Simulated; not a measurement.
# 17O NMR of the central transition in LuH3O3

Cell: a computed structure from the Materials Project (it need not be an observed phase), taken as it stands.

Space group P6_3/m (No. 176); a = 6.2256, c = 3.4634 Å, γ = 120.00°.

| site | Wyckoff | site symmetry | x | y | z |
| --- | --- | --- | --- | --- | --- |
| Lu | 2c | -6.. | 0.6667 | 0.3333 | 0.7500 |
| H | 6h | m.. | 0.8612 | 0.7229 | 0.2500 |
| O | 6h | m.. | 0.9151 | 0.6010 | 0.2500 |

One atom of each set is listed.

Computed with an electronic-structure code: DFT, r2SCAN, plane waves and PAW, scalar-relativistic, 500 eV cutoff, Γ-centred 5×5×7 k-points, Fermi–Dirac smearing 0.02 eV.

17O has I = 5/2 and Q = -25.58 mb (Pyykkö 2018); at 16.4 T its Larmor frequency is ν₀ = 94.7 MHz. Only the quadrupole interaction is simulated: positions count from each site's isotropic chemical shift, and J coupling is left out, as are shift anisotropy and dipolar coupling, which fast spinning averages.

(1) Simulate the second-order pattern (fast magic-angle spinning, Gaussian broadening 0.5 kHz) of site O (1 H at 0.97 Å; also 3 Lu at 2.36–2.43 Å).

Answers

(1) The calculation gives C_Q = -7.87 MHz and η = 0.05, so ν_Q = 1.18 MHz and the centre of gravity lies at -41.5 ppm (-3.93 kHz).

| offset (kHz) | height |
| --- | --- |
| -10.174 | 0 |
| -9.766 | 3 |
| -9.358 | 6 |
| -8.950 | 6 |
| -8.541 | 6 |
| -8.133 | 6 |
| -7.725 | 7 |
| -7.317 | 7 |
| -6.909 | 8 |
| -6.500 | 22 |
| -6.092 | 72 |
| -5.684 | 70 |
| -5.276 | 52 |
| -4.868 | 46 |
| -4.460 | 43 |
| -4.051 | 42 |
| -3.643 | 43 |
| -3.235 | 45 |
| -2.827 | 48 |
| -2.419 | 56 |
| -2.010 | 74 |
| -1.602 | 100 |
| -1.194 | 45 |
| -0.786 | 3 |

At O V_zz points along its bond to H (within 4°).

The largest force is 0.5 eV/Å, so the atoms aren't at the calculated equilibrium and relaxing them would move these values.

Time and hardware: the run behind this (14 atoms in its input) needed 34 s on one thread of Arm Neoverse V2. Launch command: `dft run input.yaml --threads 1 --pin off --max-ram 2560MiB --backend cpu --events-out ev --progress --plain --runs-dir out`. The host was shared, so the time is rough. The program was a development build.
